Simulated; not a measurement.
# NaBH4: a single-point run

Aim: the field gradients at the nuclei of NaBH4, from a sound single-point run.

Computed with an electronic-structure code (DFT, PBE, plane-wave PAW, default files, scalar-relativistic, unless a step's input says otherwise).

1 further run of the same task is left out (it didn't finish).

### Step 1. Starting point

Symmetry: P-42_1c, No. 114, tetragonal system. Conventional cell: a = 4.276 Å, b = 4.276 Å, c = 5.799 Å, α = 90.00°, β = 90.00°, γ = 90.00°. Around Na (site symmetry -4) lie 12 H at 2.42 to 2.55 Å. B (site symmetry -4) has 4 H at 1.22 Å as nearest neighbours. H (site symmetry 1) has 1 B at 1.22 Å as nearest neighbours.

Structure file:

```cif
data_structure
_symmetry_space_group_name_H-M 'P-42_1c'
_symmetry_Int_Tables_number 114
_cell_length_a 4.2763
_cell_length_b 4.2763
_cell_length_c 5.7988
_cell_angle_alpha 90.000
_cell_angle_beta 90.000
_cell_angle_gamma 90.000
_cell_volume 106.04
loop_
_atom_site_label
_atom_site_type_symbol
_atom_site_symmetry_multiplicity
_atom_site_Wyckoff_symbol
_atom_site_fract_x
_atom_site_fract_y
_atom_site_fract_z
_atom_site_occupancy
Na1 Na 2 a 0.50000 0.50000 0.50000 1
B1 B 2 b 0.50000 0.50000 0.00000 1
H1 H 8 e 0.99142 0.23321 0.37928 1
```

### Step 2. The calculation

File input.yaml:

```yaml
crystal:
  lattice:
    - [4.27632389, 0.0, 0.0]
    - [0.0, 4.27632389, 0.0]
    - [0.0, 0.0, 5.79882743]
  atoms:
    - { symbol: Na, position: [0.5, 0.5, 0.5] }
    - { symbol: Na, position: [0.0, 0.0, 0.0] }
    - { symbol: B, position: [0.5, 0.5, 0.0] }
    - { symbol: B, position: [0.0, 0.0, 0.5] }
    - { symbol: H, position: [0.99141903, 0.23321254, 0.37927869] }
    - { symbol: H, position: [0.00858097, 0.76678746, 0.37927869] }
    - { symbol: H, position: [0.23321254, 0.00858097, 0.62072131] }
    - { symbol: H, position: [0.49141903, 0.26678746, 0.12072131] }
    - { symbol: H, position: [0.26678746, 0.50858097, 0.87927869] }
    - { symbol: H, position: [0.76678746, 0.99141903, 0.62072131] }
    - { symbol: H, position: [0.73321254, 0.49141903, 0.87927869] }
    - { symbol: H, position: [0.50858097, 0.73321254, 0.12072131] }
kpoints:
  mp_grid: { grid: [7, 7, 5] }
scf:
  occupations: { method: fixed }
  max_iter: 60
hamiltonian:
  xc: pbe
  pseudopotentials: { kind: paw }
output:
  forces: true
  stress: true
  populations: true
  efg:
    quadrupole_moments_barn: { Na: 0.104, B: 0.04059, H: 0.00285783 }
    contact_densities: true
```

On the command line:

```console
> dft run input.yaml --threads 1 --pin off --max-ram 2560MiB --backend cpu --events-out ev --progress --plain --runs-dir out
```

**Question.** How will this run end, and is anything wrong with its input?

The program finished normally. Convergence says nothing about whether the input makes sense.

Fixed occupations are right only where a gap separates filled from empty bands at every k-point. This system has one (6.34 eV on the mesh), so they are sound here.

The occupations need no remedy; a run with other occupations serves as a check.

Of two timed runs behind this (inputs of 12 atoms), the shorter took 5.8 s of wall time and the longer 11 s, on one thread of Arm Neoverse V2 or Intel Xeon Platinum 8488C (Sapphire Rapids). The hosts were shared, so the times are rough. The program was a development build.
